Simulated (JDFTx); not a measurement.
NbC (Niobocarbide): single point with PBEsol

Crystal: NbC (Niobocarbide).

```
CELL_PARAMETERS angstrom
0.00000 2.23455 2.23455
2.23455 0.00000 2.23455
2.23455 2.23455 0.00000
ATOMIC_POSITIONS crystal
Nb 0.00000 0.00000 0.00000
C 0.50000 0.50000 0.50000
```

```yaml
Program: JDFTx 1.7.0 (patched build)
Task: single point
Functional: PBEsol
Potentials_or_basis: PseudoDojo-SR-PBEsol-0.4.1-standard with smoothed tails
Cutoff: 1116 eV
Density_cutoff: 8925 eV
k_mesh: 10 × 10 × 10
Occupations: fermi-dirac, width 0.05 eV
Spin: no spin polarisation
Local_potential_set_to_-Z/r_beyond: 6 bohr
Bands: 14
Density_cutoff_over_wavefunction_cutoff: 8
Max_SCF_steps: 100
SCF_threshold_on_the_energy: 1e-09 Ha
Solver_of_the_electrons: scf
Further_solve_for_the_empty_bands: yes
```

The pressure is -3.8 GPa, the band gap on the k mesh is none (metal or under the smearing width) and the loewdin charges are Nb +0.67; C -0.63 e.

Levels at points of the mesh, in eV from the Fermi level:
```tsv
k point	band 5	band 6	band 7	band 8	band 9	band 10	band 11	band 12
(0.00, 0.00, 0.00)	-13.36	-1.27	-1.27	-1.27	-0.12	-0.12	-0.12	0.42
(0.00, 0.00, 0.50)	-9.64	-7.53	-5.07	-5.07	2.21	2.21	3.64	5.83
(0.00, 0.50, 0.50)	-12.00	-4.16	-3.79	-1.23	-1.23	2.07	3.31	3.31
```

Run time: 42 s on 1 thread of Intel(R) Xeon(R) Platinum 8488C (Sapphire Rapids) (shared host), peak memory 0.11 GiB.
